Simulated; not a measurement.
# YGe2Ru2: how well frozen cores do

The same cell of YGe2Ru2 is computed with LAPW, all electrons, PAW with frozen cores and all-electron PAW on datasets made for the crystal, to set the results side by side.

Program: an electronic-structure code. Level of theory: DFT PBE, scalar-relativistic. These are calculated values, not measurements.

**1. The starting structure**

It takes space group I4/mmm (No. 139, tetragonal). The conventional cell has a = 4.225 Å, b = 4.225 Å, c = 9.837 Å, α = 90.00°, β = 90.00°, γ = 90.00°. Y (site symmetry 4/mmm) has 8 Ru at 3.24 Å and 10 Ge at 3.25 to 3.65 Å as nearest neighbours. Ge (site symmetry 4mm) has 4 Ru at 2.42 Å and 1 Ge at 2.54 Å as nearest neighbours. Ru (site symmetry -4m2) has 4 Ge at 2.42 Å as nearest neighbours.

Structure file:

```cif
data_structure
_symmetry_space_group_name_H-M 'P 1'
_symmetry_Int_Tables_number 1
_cell_length_a 5.7547
_cell_length_b 5.7547
_cell_length_c 5.7547
_cell_angle_alpha 136.928
_cell_angle_beta 136.928
_cell_angle_gamma 62.549
_cell_volume 87.80
loop_
_atom_site_label
_atom_site_type_symbol
_atom_site_fract_x
_atom_site_fract_y
_atom_site_fract_z
_atom_site_occupancy
Y1 Y 0.00000 0.00000 0.00000 1
Ge1 Ge 0.37100 0.37100 0.00000 1
Ge2 Ge 0.62900 0.62900 0.00000 1
Ru1 Ru 0.75000 0.25000 0.50000 1
Ru2 Ru 0.25000 0.75000 0.50000 1
```

The cell is a deposited one (Crystallography Open Database entry 1538035); the temperature and pressure of the measurement aren't taken into account, and nothing was relaxed.

Atoms are numbered in the order of the input: Y1, Ge2, Ge3, Ru4, Ru5.

**2. LAPW, all electrons**

Contents of input.yaml:

```yaml
crystal:
  lattice:
    - [-2.1125, 2.1125, 4.9185]
    - [2.1125, -2.1125, 4.9185]
    - [2.1125, 2.1125, -4.9185]
  atoms:
    - { symbol: "Y", position: [0.0, 0.0, 0.0] }
    - { symbol: Ge, position: [0.371, 0.371, 0.0] }
    - { symbol: Ge, position: [0.629, 0.629, 0.0] }
    - { symbol: Ru, position: [0.75, 0.25, 0.5] }
    - { symbol: Ru, position: [0.25, 0.75, 0.5] }
kpoints:
  mp_grid: { grid: [7, 7, 9] }
  band_path:
    path:
      - [0.0, 0.0, 0.0]
      - [0.0, 0.0, 0.5]
      - [0.25, 0.25, 0.25]
      - [0.0, 0.5, 0.0]
      - [0.0, 0.0, 0.0]
      - [0.5, 0.5, -0.5]
      - [0.2961177481, 0.7038822519, -0.2961177481]
      - [-0.2961177481, 0.2961177481, 0.2961177481]
      - [0.0, 0.0, 0.0]
    npoints: 8
scf:
  occupations: { method: fermi_dirac, width: 0.08 }
hamiltonian:
  xc: pbe
  pseudopotentials: { kind: all_electron, lapw: { basis_error: 0.0005 } }
output:
  forces: true
  stress: true
  eigenvalues: true
  populations: true
  dos: { projected: true, de: 0.2, e_range: [-14, 8] }
```

**3. PAW with frozen cores**

Edit input.yaml of step 2 so:

```diff
@@ -29,3 +29,3 @@
   xc: pbe
-  pseudopotentials: { kind: all_electron, lapw: { basis_error: 0.0005 } }
+  pseudopotentials: { kind: paw }
 output:
@@ -34,3 +34,5 @@
   eigenvalues: true
+  efg: { contact_densities: true }
   populations: true
+  bader: true
   dos: { projected: true, de: 0.2, e_range: [-14, 8] }
```

**4. All-electron PAW on datasets made for the crystal**

Edit input.yaml of step 3 so:

```diff
@@ -29,3 +29,3 @@
   xc: pbe
-  pseudopotentials: { kind: paw }
+  pseudopotentials: { kind: all_electron, datasets: crystal }
 output:
@@ -35,4 +35 @@
   efg: { contact_densities: true }
-  populations: true
-  bader: true
-  dos: { projected: true, de: 0.2, e_range: [-14, 8] }
```

(Steps that only read results are left out.)

What does the calculation give? Wanted: pressure; gap; largest force; Bader charges.

As calculated:

```
           quantity                                               value
           pressure      LAPW 3.28, PAW 3.27, crystal datasets 3.28 GPa
         gap (LAPW)                                                none
      largest force  LAPW 0.043, PAW 0.042, crystal datasets 0.043 eV/Å
Bader charges (PAW)                    Y1 +1.70, Ge2 -0.20, Ru4 -0.65 e
```

At this geometry the cell is under compression of 3.3 GPa, so it would expand if let go. The count of 137 electrons in bands leaves a band partly filled, so there is no gap. Ru 4d carries the largest share, 59 %, of the projected states within 0.3 eV of the Fermi level. The projection holds only the free atom's occupied shells (Y 5s, Y 4d, Ge 4s, Ge 4p, Ru 5s, Ru 4d in this range). The field gradient at Y1, the largest by crystal datasets, is -9.36 by PAW and -9.21 by crystal datasets (10²¹ V/m²), within 5 %. No spin–orbit coupling: at heavy atoms the gradients can be off by tens of per cent for that reason. PAW lies less than 0.01 GPa from LAPW in pressure. The forces differ by at most 1 meV/Å in a component, on a largest force of 0.043 eV/Å. The price, with the outputs that each input asks for: 2.2 min for LAPW against 32 s for PAW, about 4 to one. The k mesh doesn't keep the crystal's whole symmetry, which leaves small spurious terms.

Run times: 3 timed runs behind this (inputs of 5 atoms) took 32 s to 2.2 min of wall time each, on 2 threads (processor not recorded). The program was a development build.
